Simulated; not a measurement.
# TaRu (Pm-3m): phonons with LDA

Aim: the phonons of TaRu with LDA.

Everything below comes from runs of the program. Logs are shortened: lines on timing, memory, paths and dates and some standing lists are left out, and cuts for length are marked.

## (1) Starting point

Symmetry: Pm-3m, No. 221, cubic system. Conventional cell: a = 3.187 Å, b = 3.187 Å, c = 3.187 Å, α = 90.00°, β = 90.00°, γ = 90.00°. Ta (site symmetry m-3m) is surrounded by 8 Ru at 2.76 Å. Around Ru (site symmetry m-3m) lie 8 Ta at 2.76 Å.

## (2) Phonons, LDA

input.yaml

```yaml
crystal:
  lattice:
    - [3.187, 0.0, 0.0]
    - [0.0, 3.187, 0.0]
    - [0.0, 0.0, 3.187]
  atoms:
    - { symbol: Ta, position: [0.5, 0.5, 0.5] }
    - { symbol: Ru, position: [0.0, 0.0, 0.0] }
hamiltonian:
  xc: lda
  pseudopotentials: { kind: paw }
kpoints:
  mp_grid: { grid: [6, 6, 6] }
scf:
  occupations: { method: fermi_dirac, width: 0.05 }
phonons:
  method: dfpt
```

Potentials or basis: built-in PAW.

Started as:

```sh
dft run input.yaml --threads 2 --pin off --max-ram 5632MiB --backend cpu --events-out ev --progress --plain --runs-dir out
```

Log:

```text
Warning: RAYON_NUM_THREADS=2 ignored (pool sized by the plan → 2); use --threads N
Engine: dft, aarch64-unknown-linux-gnu
Pseudopotentials: kind: paw
Pseudopotential: Ta, paw, valence charge 13, recommended cutoff 420 eV (normal), Ta.paw
Pseudopotential: Ru, paw, valence charge 16, recommended cutoff 420 eV (normal), Ru.paw
Functional definition: SPW92
  exchange = slater_x
  correlation = pw_c
Crystal: 2 atoms, lattice volume = 32.370 Å³
Basis set: ecut = 420 eV, 619 PW (Γ), exchange–correlation on 48×48×48 points (8 copies of the dense FFT grid, shifted against one another)
Bands: 19, of which v1, the nominal top of the filled ones, is band 15 counted from 1 (14 counted from 0)
Symmetry: 48 space group operations
k-points: 40 of 216 (irreducible under 8 space group operations, time reversal used)
Non-local potential: Ta, projectors of the file, l = 0: 3, l = 1: 2, l = 2: 2, l = 3: 1
Non-local potential: Ru, projectors of the file, l = 0: 3, l = 1: 2, l = 2: 2, l = 3: 1
PAW form: soft (Blöchl's): semilocal exchange-correlation on the pseudo side does not see the compensation charge
PAW frozen core: Ta, regenerated for the run's functional, and the local potential with it (the file was generated under x = pbe(κ = 0.804, μ = 0.2195149727645171), c = pbe(β = 0.06672455060314922))
PAW frozen core: Ru, regenerated for the run's functional, and the local potential with it (the file was generated under x = pbe(κ = 0.804, μ = 0.2195149727645171), c = pbe(β = 0.06672455060314922))
PAW one-centre angular grid: Ta, 590 points (default); XC on 64 Gauss nodes
PAW one-centre angular grid: Ru, 590 points (default); XC on 64 Gauss nodes
Initial density: superposition of atomic densities (neutral atoms: chi_scale 0, normalization atom), corrected by the library's trained network
Initial wavefunctions: pseudopotential atomic-orbital guess
Functional: x = slater, c = lda
SCF iter   1: F=—  HF=-15441.309735 eV  |F-HF|=—  |Δ(HF+E_count)|=         —  Δρ=1.48e-2  dr2=1.18e-1  ethr=1.77e-3  ⟨swp⟩=5.4  Hψ=3237  notcnv=0
preconditioner: auto → none  [metal: Δε(μ)=0.046 eV  Ē_g=5.367 eV  σ=0.050 eV  W_gap=0.22  n_scr=6 (ndim 8)  ℏωp=23.5 eV  f_vac=0.000  D(μ)=2.92/eV (n_scr^D=32)  sad-step TF]
SCF iter   2: F=—  HF=-15441.305939 eV  |F-HF|=—  |Δ(HF+E_count)|=   3.80e-3  Δρ=1.03e-2  dr2=6.42e-2  ethr=4.08e-4  ⟨swp⟩=1.0  Hψ=1081  notcnv=0
SCF iter   3: F=—  HF=-15441.300267 eV  |F-HF|=—  |Δ(HF+E_count)|=   5.67e-3  Δρ=2.30e-3  dr2=1.82e-3  ethr=2.21e-4  ⟨swp⟩=1.2  Hψ=777  notcnv=0
SCF iter   4: F=—  HF=-15441.299989 eV  |F-HF|=—  |Δ(HF+E_count)|=   2.78e-4  Δρ=6.19e-4  dr2=4.45e-5  ethr=6.29e-6  ⟨swp⟩=2.3  Hψ=1266  notcnv=0
SCF iter   5: F=—  HF=-15441.299981 eV  |F-HF|=—  |Δ(HF+E_count)|=   7.97e-6  Δρ=3.66e-5  dr2=2.48e-7  ethr=1.54e-7  ⟨swp⟩=2.5  Hψ=1372  notcnv=0
SCF iter   6: F=—  HF=-15441.299982 eV  |F-HF|=—  |Δ(HF+E_count)|=   1.67e-6  Δρ=4.65e-6  dr2=4.41e-9  ethr=8.54e-10  ⟨swp⟩=2.5  Hψ=1393  notcnv=0
SCF iter   7: F=—  HF=-15441.299982 eV  |F-HF|=—  |Δ(HF+E_count)|=  2.27e-10  Δρ=2.65e-7  dr2=1.32e-11  ethr=1.52e-11  ⟨swp⟩=2.6  Hψ=1278  notcnv=0
SCF iter   8: F=-15441.299982 eV  HF=-15441.299982 eV  |F-HF|=3.64e-12  |Δ(HF+E_count)|=  1.82e-12  Δρ=5.60e-8  dr2=1.24e-12  ethr=1.00e-12  ⟨swp⟩=5.0  Hψ=2974  notcnv=0
SCF 1 converged in 8 iterations: F = -15441.299982 eV  dr2 = 1.24e-12
DFPT response loops at Γ: preconditioner auto → Kerker (q_TF=auto, 2.679 Å⁻¹) (partly filled bands, converged f_vac=0.000); β = 1.00, the filter's whole step (`scf.mixing.beta` (0.50) is not read by the response loops under this deck's `scf.mixing.preconditioner`; to damp them name `kerker` or `kerker_dos`, under which they read `scf.mixing.beta`, and type it under 1.00, their step now; both keys bind the ground state too); Broyden in place of MSR1
SCF converged after 8 iterations
Free energy (F): -15441.299982 eV
Harris-Foulkes:  -15441.299982 eV  (|F-HF|=3.64e-12)
Internal energy: -15441.272572 eV  (E = F + TS)
E sigma→0 (E₀):  -15441.286277 eV
Entropy (-TS):   -0.027411 eV (-13.705 meV/atom)
Fermi energy:    20.673774 eV
--- Per-component energies (eV) ---
  E_band       = -196.072059
  E_kinetic    = 878.669516
  E_local      = -1972.841192  (includes V_loc(G=0)·N_el)
  E_nonlocal   = 368.324480
  E_hartree    = 657.210640
  E_xc         = -405.641642
  E_vxc        = -442.035300  (∫ρ·V_xc dr)
  E_paw        = -11490.003700  (= ΣΔE_a)
  E_vpaw       = -342.610772  (= ΣTr[D̂ρ^β])
  E_aug_tail   = -0.000108  (compensation charges beyond the density's cutoff)
  E_ewald      = -3477.821154
  E_core_change = 0.830588  (= ΣΔE_core)
  E_smearing   = -0.027411  (= −TS)
  E_closure    = -0.000000  (closes the sum)
  Σ components = -15441.299982   (vs F -15441.299982, Δ=0.00e0)
--- Band table (eV; the first three rows and the last of 40) ---
  k-point 0: bands = ["-52.2688", "-47.8736", "-22.2997", "-22.2997", "-22.2997", "-14.2155", "-14.2155", "-14.2155", "11.9790", "14.9418", "14.9418", "18.4044", "18.4044", "18.4044", "21.7040", "21.7040", "24.7080", "24.7080", "24.7080"]
  k-point 1: bands = ["-52.2666", "-47.8715", "-22.3223", "-22.2953", "-22.2953", "-14.2971", "-14.2155", "-14.2155", "12.5754", "15.2430", "15.3757", "18.3637", "18.3637", "18.6006", "21.0481", "21.9241", "23.2215", "23.2215", "24.3088"]
  k-point 2: bands = ["-52.2622", "-47.8672", "-22.3674", "-22.2866", "-22.2866", "-14.4569", "-14.2156", "-14.2156", "14.1164", "16.0913", "16.1765", "18.3598", "18.3598", "19.0774", "19.5626", "21.4351", "21.4351", "22.0050", "23.4507"]
  k-point 39: bands = ["-52.2468", "-47.8401", "-22.3742", "-22.3742", "-22.3742", "-14.4769", "-14.4769", "-14.4769", "17.0609", "17.0609", "17.0609", "17.8262", "17.8262", "17.8262", "20.4399", "20.4399", "24.8841", "24.8841", "27.5392"]
--- Phonons (Γ-DFPT): 2 representative perturbations + reference, on 40 of 216 k-points (Σ response iterations 6) ---
  k mesh reduced under 8 symmetry operations, with k and −k counted as one. Each operation leaves every solved perturbation unchanged. A smaller set is not used because it would not reduce the number of displacements times k-points to solve
  ASR residual: 8.254e-4 → 0.000e0 eV/Å²; symmetrization residual: 3.000e-5 eV/Å²
  ASR residual per site (eV/Å²): 1.18e-4 8.25e-4
  Γ frequencies (cm⁻¹): 0.00 0.00 0.00 130.66 130.66 130.66
  non-analytic LO–TO correction: not included (Born effective charges unavailable; polar crystals: no LO–TO splitting at Γ)
```

Run time: 4.7 s. Hardware: 2 threads of Arm Neoverse V1, shared host; peak memory 0.39 GiB.

What came out:

* Free energy: -15441.3000 eV
* Band gap on the k mesh: none (metal or under the smearing width)
* Highest phonon frequency at Γ: 131 cm⁻¹

Levels at points of the mesh, in eV from the Fermi level:
```tsv
k point	band 13	band 14	band 15	band 16	band 17	band 18
(0.00, 0.00, 0.00)	-2.27	-2.27	1.03	1.03	4.03	4.03
(0.00, 0.00, -0.50)	-2.25	-2.25	-1.29	0.02	0.02	0.83
(0.00, -0.50, -0.50)	-0.31	0.12	0.64	0.64	1.64	4.04
(-0.50, 0.00, 0.00)	-2.25	-2.25	-1.29	0.02	0.02	0.83
(-0.50, 0.00, -0.50)	-0.31	0.12	0.64	0.64	1.64	4.04
(-0.50, -0.50, -0.50)	-2.85	-2.85	-0.23	-0.23	4.21	4.21
```

Phonon frequencies in cm⁻¹ (negative: imaginary):
```csv
q point,frequencies
"(0.000, 0.000, 0.000)",0 0 0 131 131 131
```

Caveat: the PAW data sets come from PBE, with cores solved anew for the run's functional, which leaves a small shift of forces and pressure. The run has no spin-orbit coupling, so splittings on Ta are missing.
